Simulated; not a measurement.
# How far is PAW off for TePb?

```
CELL_PARAMETERS angstrom
4.00229 0.00000 0.00000
0.00000 4.00229 0.00000
0.00000 0.00000 4.00229
ATOMIC_POSITIONS crystal
Te 0.50000 0.50000 0.50000
Pb 0.00000 0.00000 0.00000
```

Atom numbers follow the list: Te1, Pb2.

Structure from Materials Project entry mp-20943 (possibly hypothetical), not relaxed further.

Spin–orbit coupling is left out, though it moves levels of the heavy atoms by tenths of an eV or more.

Levels of theory: DFT, r2SCAN, PAW with the program's default frozen-core files, scalar-relativistic; DFT, r2SCAN, all-electron LAPW, scalar-relativistic.

For PAW: a Γ-centred 10×10×10 k mesh, Fermi–Dirac smearing of 0.08 eV, cutoff 500 eV, no spin polarisation; the PAW files were made with PBE, and the program remakes their frozen cores for this functional. LAPW targets a basis error of 1 meV/atom. The runs share mesh, smearing and spin set-up. Plane-wave (PAW) pressures include the program's estimate of the Pulay term.

Stress and pressure are positive in compression.

Levels count from the Fermi level.

```tsv
quantity	PAW	LAPW
pressure (GPa)	-0.46	-0.45
highest filled level at Γ (eV)	-1.608	-1.608
lowest empty level at Γ (eV)	4.552	4.552
highest filled level at X (eV)	-0.155	-0.155
lowest empty level at X (eV)	0.574	0.576
```

Timing: of two timed runs behind this (inputs of 2 atoms), the shorter needed 15 s of wall time and the longer 25 s, on one thread of Arm Neoverse V1. Launch command: `dft run input.yaml --threads 1 --pin off --max-ram 2048MiB --backend cpu --events-out ev --progress --plain --runs-dir out`. The hosts were shared with other jobs. The program was a development build.
